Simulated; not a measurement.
Co3Sn2S2:

```
CELL_PARAMETERS angstrom
2.67869 1.54655 4.37580
-2.67869 1.54655 4.37580
0.00000 -3.09309 4.37580
ATOMIC_POSITIONS crystal
Sn 0.00000 0.00000 0.00000
Sn 0.50000 0.50000 0.50000
Co 0.00000 0.50000 0.00000
Co 0.50000 0.00000 0.00000
Co 0.00000 0.00000 0.50000
S 0.71700 0.71700 0.71700
S 0.28300 0.28300 0.28300
```

Base run:

| Item | Value |
| --- | --- |
| Program | unnamed code |
| Functional | PBEsol |
| Potentials or basis | built-in PAW |
| Cutoff | 420 eV (not typed: the program's choice for these potentials) |
| k mesh | 5 × 5 × 5 |
| Occupations | fermi-dirac, width 0.05 eV |
| Spin | collinear spin, ferromagnetic start |
| Starting moments | [0.0, 0.0, 0.5, 0.5, 0.5, 0.0, 0.0] μB |
| Fixed moment | 1.5 μB |

Its results: pressure -4.8 GPa; site moments Sn -0.01, -0.00; Co +0.50; S +0.02 μB; largest force 0.657 eV/Å.

**Question.** The run is repeated on the same cell with these changes: fixed moment from 1.5 μB to 4.5 μB; moments at the start from [0.0, 0.0, 0.5, 0.5, 0.5, 0.0, 0.0] to [0.0, 0.0, 1.5, 1.5, 1.5, 0.0, 0.0]. What comes out?

**Answer.** Pressure 1.3 GPa; site moments Sn +0.06, +0.05; Co +1.31; S +0.09 μB; largest force 0.231 eV/Å.

Caveats: the total moment is fixed, so each spin has its own Fermi level; the PAW data sets come from PBE, with cores solved anew for the run's functional, which leaves a small shift of forces and pressure; the thresholds are loose for stress.

Run times: of two timed runs behind this (PBEsol single point; inputs of 7 atoms), the shorter needed 5.7 s of wall time and the longer 7.6 s, on 4 threads of Arm Neoverse V1. Launch command: `dft run input.yaml --threads 4 --pin off --max-ram 11264MiB --backend cpu --events-out ev --progress --plain --runs-dir out`. The hosts were shared, so the times are rough. The program was a development build.
